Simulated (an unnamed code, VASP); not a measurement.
# Al2O3 in VASP and in the unnamed code

INCAR

```
SYSTEM = Al2O3
ALGO = Fast
EDIFF = 1E-6
EDIFFG = -0.005
ENCUT = 600
GGA = PE
IBRION = 2
ISIF = 3
ISMEAR = -1
IVDW = 13
LASPH = .TRUE.
LCHARG = .FALSE.
LREAL = .FALSE.
LWAVE = .FALSE.
NELM = 80
NSW = 40
PREC = Accurate
SIGMA = 0.05
```

Contents of KPOINTS:

```
k-points
0
G
  8 8 3
  0 0 0
```

The input POSCAR:

```
Al2O3
1.0
    2.8843249483      0.0000000000      0.0000000000
   -1.4421624742      2.4978986780      0.0000000000
    0.0000000000      0.0000000000      9.3367544600
Al O
2 3
Direct
    0.0000000000      0.0000000000      0.8500076700
    0.0000000000      0.0000000000      0.1499923300
    0.3333333333      0.6666666667      0.7776830800
    0.6666666667      0.3333333333      0.0000000000
    0.3333333333      0.6666666667      0.2223169200
```

input.yaml

```yaml
crystal:
  lattice:
    - [2.8843249483, 0.0, 0.0]
    - [-1.4421624742, 2.497898678, 0.0]
    - [0.0, 0.0, 9.33675446]
  atoms:
    - { symbol: Al, position: [0.0, 0.0, 0.85000767] }
    - { symbol: Al, position: [0.0, 0.0, 0.14999233] }
    - { symbol: O, position: [0.3333333333, 0.6666666667, 0.77768308] }
    - { symbol: O, position: [0.6666666667, 0.3333333333, 0.0] }
    - { symbol: O, position: [0.3333333333, 0.6666666667, 0.22231692] }
hamiltonian:
  xc: pbe
  pseudopotentials: { kind: paw }
  dispersion: d4
kpoints:
  mp_grid: { grid: [8, 8, 3] }
scf:
  occupations: { method: fermi_dirac, width: 0.05 }
output:
  forces: true
  stress: true
  eigenvalues: true
relax:
  f_tol: 0.01
  max_steps: 40
  cell: { stress_tol: 0.05 }
```

Measurements of this composition are mostly on another form, of space group No. 167.

Alike in both runs: task relaxation of cell and atoms; functional PBE; dispersion D4; k mesh 8 × 8 × 3; occupations fermi-dirac, width 0.05 eV; no spin polarisation.

|  | VASP | unnamed code |
| --- | --- | --- |
| version | VASP 6.6.1 | unnamed code |
| potentials or method | VASP PAW PBE potentials, release 64 (Al, O) | unnamed-code PAW |
| plane-wave cutoff (eV) | 600 | 420 |
| valence electrons in the cell | 24 | 24 |

|  | VASP | unnamed code | unnamed code less VASP |
| --- | --- | --- | --- |
| gap on the k mesh at the Fermi level, each at its own relaxed structure (eV) | 4.57 | 4.58 | +0.014 |
| relaxed volume (Å³/atom) | 10.35 | 10.36 | +0.012 |
| relaxed cell length with the largest relative difference (Å) | 7.273 | 7.281 | +0.0087 |
| energy change over the relaxation (meV/atom) | -25 | -20 | +5.5 |

Caveats: the volume moved by over 15 %; an odd mesh through Γ misses points on the zone boundary, where band edges often lie (VASP); odd divisions of the mesh miss points on the zone boundary, where band edges often lie, so the gap on the mesh can be too wide (unnamed code); the plane-wave basis is chosen anew once the cell has moved, so the energies of steps on either side of that aren't comparable (unnamed code); the pressure holds a Pulay correction of +0.7 GPa for the finite cutoff (unnamed code).

Cost of the runs:

- unnamed code: 26 s of wall time on 2 threads of an Arm Neoverse V2, started by `dft run input.yaml --threads 2 --pin off --max-ram 5632MiB --backend cpu --events-out ev --progress --plain --runs-dir out`.

Each time is that of a single run on a host shared with other jobs, which can slow it. The unnamed code's time covers its whole relaxation, of 17 steps. The unnamed code was a development build. These times show the scale of the cost.
